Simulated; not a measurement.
# NbC (Niobocarbide) (Fm-3m): reference runs

Reference runs on NbC (Niobocarbide): the cell as given and a disturbed copy.

All numbers are computed with an electronic-structure code; they aren't measurements. Logs are shortened: lines on timing, memory, paths and dates and some standing lists are left out, and cuts for length are marked.

## (1) The crystal as given

It takes space group Fm-3m (No. 225, cubic). The conventional cell has a = 4.469 Å, b = 4.469 Å, c = 4.469 Å, α = 90.00°, β = 90.00°, γ = 90.00°. Around Nb (site symmetry m-3m) lie 6 C at 2.23 Å. C (site symmetry m-3m) has 6 Nb at 2.23 Å as nearest neighbours.

## (2) Single point, PBE

File input.yaml:

```yaml
crystal:
  lattice:
    - [0.0, 2.23455, 2.23455]
    - [2.23455, 0.0, 2.23455]
    - [2.23455, 2.23455, 0.0]
  atoms:
    - { symbol: Nb, position: [0.0, 0.0, 0.0] }
    - { symbol: C, position: [0.5, 0.5, 0.5] }
kpoints:
  mp_grid: { grid: [10, 10, 10] }
scf:
  occupations: { method: fermi_dirac, width: 0.05 }
hamiltonian:
  xc: pbe
  pseudopotentials: { kind: all_electron, lapw: { basis_error: 0.001 } }
output:
  forces: true
  stress: true
  eigenvalues: true
  populations: true
```

Potentials or basis: all-electron LAPW, scalar-relativistic.

On the command line:

```sh
$ dft run input.yaml --threads 1 --pin off --max-ram 3072MiB --backend cpu --events-out ev --progress --plain --runs-dir out
```

Standard output:

```text
Warning: RAYON_NUM_THREADS=1 ignored (pool sized by the plan → 1); use --threads N
Nb: projections on atomic orbitals take those of the free atom 1s2 2s2 2p6 3s2 3p6 3d10 4s2 4p6 4d4 5s1, of charge +0.00 (hamiltonian.pseudopotentials.projection_atoms)
C: projections on atomic orbitals take those of the free atom 1s2 2s2 2p2, of charge +0.00 (hamiltonian.pseudopotentials.projection_atoms)
LAPW: plane waves up to 8.701 Å⁻¹, error target 1.0e-3 eV per atom; small_component_spin mean_spin; C in spheres of 0.981 Å, 6 of its electrons in bands, Dirac shells []; Nb in spheres of 1.253 Å, 31 of its electrons in bands, Dirac shells [] (how accurate: hamiltonian.pseudopotentials.lapw.basis_error, Limitations)
Engine: dft, aarch64-unknown-linux-gnu
Pseudopotentials: kind: all_electron
Pseudopotential: Nb, LAPW, valence charge 31, lapw/all_electron/scalar/gaussian/Nb, Koelling and Harmon's equation, gaussian nucleus
Pseudopotential: C, LAPW, valence charge 6, lapw/all_electron/scalar/gaussian/C, Koelling and Harmon's equation, gaussian nucleus
Functional definition: PBE
  parameter kappa = 0.804
  parameter beta = 0.06672455060314922
  exchange = pbe_x(kappa = kappa, mu = beta*pi^2/3)
  correlation = pbe_c(beta = beta)
Crystal: 2 atoms, lattice volume = 22.315 Å³
Basis set: ecut = 288.4468983569325 eV, 259 PW (Γ), exchange–correlation at level 2
Bands: 23, of which v1, the nominal top of the filled ones, is band 19 counted from 1 (18 counted from 0)
Symmetry: 48 space group operations
Space group: Fm-3m (ITA 225), of the structure as read, at distance tolerance 2.8e-5 Å
k-points: 47 of 1000
Non-local potential: Nb, projectors of the file, none
Non-local potential: C, projectors of the file, none
Initial density: superposition of atomic densities (chi_scale 0.1, normalization cell, long waves kept (reshape's long-wave potential 0.00 eV rms))
Initial wavefunctions: plane waves of lowest kinetic energy (no species holds an atomic orbital)
Functional: x = pbe(κ = 0.804, μ = 0.2195149727645171), c = pbe(β = 0.06672455060314922)
iter 1 solved again at ethr=2.51e-2 eV; its pass at ethr=1.00e-1 eV (dr2=9.29e0 eV) is discarded
SCF iter   1: F=—  HF=-104987.392953 eV  |F-HF|=—  |Δ(HF+E_count)|=         —  Δρ=1.78e-1  dr2=9.28e0  ethr=2.51e-2  ⟨swp⟩=2.0  Hψ=6859  notcnv=0
preconditioner: auto → Kerker (q_TF=auto, 2.968 Å⁻¹)  [metal: Δε(μ)=0.049 eV  Ē_g=20.168 eV  σ=0.050 eV  W_gap=0.24  n_scr=14 (ndim 8)  ℏωp=30.4 eV  f_vac=0.000  D(μ)=0.60/eV (n_scr^D=0)]
iter 2 solved again at ethr=4.76e-4 eV; its pass at ethr=2.51e-2 eV (dr2=1.76e-1 eV) is discarded
SCF iter   2: F=—  HF=-104983.701751 eV  |F-HF|=—  |Δ(HF+E_count)|=    3.69e0  Δρ=2.95e-2  dr2=1.77e-1  ethr=4.76e-4  ⟨swp⟩=2.0  Hψ=11919  notcnv=0
automatic band count: the SCF goes on with 27 bands, as 23 were too few: the levels above may hold too much charge
preconditioner: auto → none  [insulator: Δε(μ)=0.183 eV  Ē_g=13.942 eV  σ=0.050 eV  W_gap=0.70  n_scr=14 (ndim 8)  ℏωp=23.6 eV  f_vac=0.000  D(μ)=0.33/eV (n_scr^D=0)  ε∞_Penn≈3.9]
SCF iter   3: F=—  HF=-104983.691255 eV  |F-HF|=—  |Δ(HF+E_count)|=         —  Δρ=1.44e-2  dr2=2.96e-2  ethr=4.76e-4  ⟨swp⟩=2.0  Hψ=3664  notcnv=0
the basis was enlarged: its passes take 157.2 KiB over the memory plan, 1 of 1 planned eigensolver slots
SCF iter   4: F=—  HF=-104983.684789 eV  |F-HF|=—  |Δ(HF+E_count)|=   6.47e-3  Δρ=2.13e-3  dr2=1.12e-3  ethr=8.00e-5  ⟨swp⟩=2.0  Hψ=3901  notcnv=0
SCF iter   5: F=—  HF=-104983.684652 eV  |F-HF|=—  |Δ(HF+E_count)|=   1.37e-4  Δρ=5.26e-4  dr2=6.60e-5  ethr=3.03e-6  ⟨swp⟩=2.0  Hψ=3516  notcnv=0
SCF iter   6: F=—  HF=-104983.684636 eV  |F-HF|=—  |Δ(HF+E_count)|=   1.59e-5  Δρ=6.31e-5  dr2=1.06e-6  ethr=1.78e-7  ⟨swp⟩=2.0  Hψ=3516  notcnv=0
SCF iter   7: F=-104983.684636 eV  HF=-104983.684636 eV  |F-HF|=3.35e-8  |Δ(HF+E_count)|=   9.84e-8  Δρ=1.12e-5  dr2=1.86e-8  ethr=2.85e-9  ⟨swp⟩=2.0  Hψ=3516  notcnv=0
SCF 1 converged in 7 iterations: F = -104983.684636 eV  dr2 = 1.86e-8
SCF converged after 7 iterations
Free energy (F): -104983.684636 eV
Harris-Foulkes:  -104983.684636 eV  (|F-HF|=3.35e-8)
Internal energy: -104983.681802 eV  (E = F + TS)
E sigma→0 (E₀):  -104983.683219 eV
Entropy (-TS):   -0.002834 eV (-1.417 meV/atom)
Fermi energy:    20.551619 eV
--- Per-component energies (eV) ---
  E_band       = -4992.654982
  E_kinetic    = 108576.066460
  E_xc         = -3387.635831
  E_electrostatic = -210172.112430  (all electrons and nuclei)
  E_smearing   = -0.002834  (= −TS)
  E_closure    = 0.000000  (closes the sum)
  E_atoms      = -104963.180947  (free atoms, spherical and without spin; not in F)
  Σ components = -104983.684636   (vs F -104983.684636, Δ=0.00e0)
  Basis errors (estimates in eV, not in F): energy 3.8e-4 per atom: plane waves 3.4e-4 (1.9e-4 summed), levels above the bands 2.9e-144, relativity 3.2e-8, radial functions 4.3e-5, core shells 1.7e-13; eigenvalues (radial functions only) 3.9e-5; not estimated: angular momenta, meshes, grids; target (lapw.basis_error) 1.0e-3; muffin-tin radii C 0.981 Å, Nb 1.253 Å
--- Forces (eV/Å), atoms counted from 1 ---
  atom   1  Nb    -0.00000000     0.00000000    -0.00000000
  atom   2  C      0.00000000    -0.00000000     0.00000000
  max |Σ_I F_I| component: 2.89e-30 eV/Å
--- Stress (GPa, compression-positive) ---
        3.155840       0.000000       0.000000
        0.000000       3.155840      -0.000000
        0.000000      -0.000000       3.155840
  P = ⅓ Tr σ = 3.1558 GPa (31.558 kbar)
--- Band table (eV; the first three rows and the last of 47) ---
  k-point 0: bands = ["-415.4683", "-323.3507", "-323.3507", "-323.3507", "-245.1362", "-172.9399", "-172.9399", "-172.9399", "-172.9375", "-172.9375", "-35.1195", "-10.8379", "-10.8379", "-10.8379", "7.1843", "19.3059", "19.3059", "19.3059", "20.3936", "20.3936", "20.3936", "20.9691", "20.9691", "28.2613", "30.5723", "42.8182", "42.8182"]
  k-point 1: bands = ["-415.4683", "-323.3507", "-323.3507", "-323.3507", "-245.1362", "-172.9399", "-172.9399", "-172.9399", "-172.9375", "-172.9375", "-35.1093", "-10.9234", "-10.8459", "-10.8459", "7.4353", "18.3322", "18.6923", "18.6923", "19.8009", "19.8009", "20.8941", "22.6747", "22.6747", "28.7097", "31.1674", "41.0783", "41.7324"]
  k-point 2: bands = ["-415.4683", "-323.3507", "-323.3507", "-323.3507", "-245.1362", "-172.9399", "-172.9399", "-172.9399", "-172.9375", "-172.9375", "-35.0827", "-11.1419", "-10.8666", "-10.8666", "8.1317", "16.7542", "17.3578", "17.3578", "20.3964", "20.3964", "21.4586", "24.8347", "24.8347", "29.5606", "32.5141", "39.0342", "39.1605"]
  k-point 46: bands = ["-415.4683", "-323.3507", "-323.3507", "-323.3507", "-245.1362", "-172.9399", "-172.9399", "-172.9399", "-172.9375", "-172.9375", "-34.9764", "-11.4234", "-11.2843", "-11.1404", "9.2306", "16.1919", "16.2302", "16.3432", "21.3805", "22.8438", "23.8585", "25.3745", "26.3564", "33.0364", "33.6273", "34.4034", "37.8611"]
--- Löwdin populations: 2 sites ---
  site symbol       q [e]
     0     Nb     40.2946
     1      C      6.6642
  spilling = 0.000877 (of n_electrons = 47.000000)
```

It took 9.1 s on 1 thread of Arm Neoverse V1, shared host; peak memory 0.29 GiB.

Results:

```
Free energy            : -104983.6846 eV
Pressure               : 3.2 GPa
Band gap on the k mesh : none (metal or under the smearing width)
Loewdin charges        : Nb +0.71; C -0.66 e
```

## (3) Single point, PBE (atoms moved at random, drawn with an rms of 0.05 Å)

Edit input.yaml of step 2 so:

```diff
@@ -6,4 +6,4 @@
   atoms:
-    - { symbol: Nb, position: [0.0, 0.0, 0.0] }
-    - { symbol: C, position: [0.5, 0.5, 0.5] }
+    - { symbol: Nb, position: [-0.004261, 0.000331, 0.00776] }
+    - { symbol: C, position: [0.509175, 0.516459, 0.48787] }
 kpoints:
```

Potentials or basis: all-electron LAPW, scalar-relativistic.

On the command line:

```sh
$ dft run input.yaml --threads 1 --pin off --max-ram 3072MiB --backend cpu --events-out ev --progress --plain --runs-dir out
```

Run time: 2.2 min. Hardware: 1 thread of Arm Neoverse V1, shared host; peak memory 0.81 GiB.

The run converged. Its results:

```yaml
Free_energy: -104983.6585 eV
Pressure: 3.8 GPa
Largest_force: 0.770 eV/Å
Band_gap_on_the_k_mesh: none (metal or under the smearing width)
Loewdin_charges: Nb +0.70; C -0.66 e
```

Forces on the atoms (eV/Å):
```
Nb  -0.092 -0.158  0.748
C    0.092  0.158 -0.748
```

Stress tensor (GPa, compression positive):
```
 3.17 -0.01  0.00
-0.01  3.23  0.00
 0.00  0.00  4.94
```

Levels at points of the mesh, in eV from the Fermi level:
```tsv
k point	band 14	band 15	band 16	band 17	band 18	band 19	band 20	band 21	band 22	band 23
(0.00, 0.00, 0.00)	-31.39	-13.37	-1.42	-1.41	-1.25	-0.56	-0.04	0.01	0.45	0.84
(0.00, 0.00, -0.50)	-31.47	-9.73	-7.48	-5.07	-5.06	2.19	2.20	3.63	5.81	8.92
(0.00, -0.50, 0.00)	-31.47	-9.73	-7.49	-5.07	-5.06	2.19	2.20	3.63	5.79	8.91
(0.00, -0.50, -0.50)	-31.68	-12.04	-4.20	-3.79	-1.29	-1.16	2.10	3.29	3.30	6.53
(-0.50, 0.00, 0.00)	-31.47	-9.73	-7.49	-5.06	-5.05	2.19	2.20	3.63	5.77	8.90
(-0.50, 0.00, -0.50)	-31.68	-12.04	-4.20	-3.79	-1.29	-1.16	2.10	3.29	3.30	6.53
(-0.50, -0.50, 0.00)	-31.68	-12.04	-4.12	-3.77	-1.26	-1.25	2.06	3.29	3.29	6.44
(-0.50, -0.50, -0.50)	-31.47	-9.73	-7.49	-5.06	-5.05	2.18	2.20	3.62	5.76	8.89
```
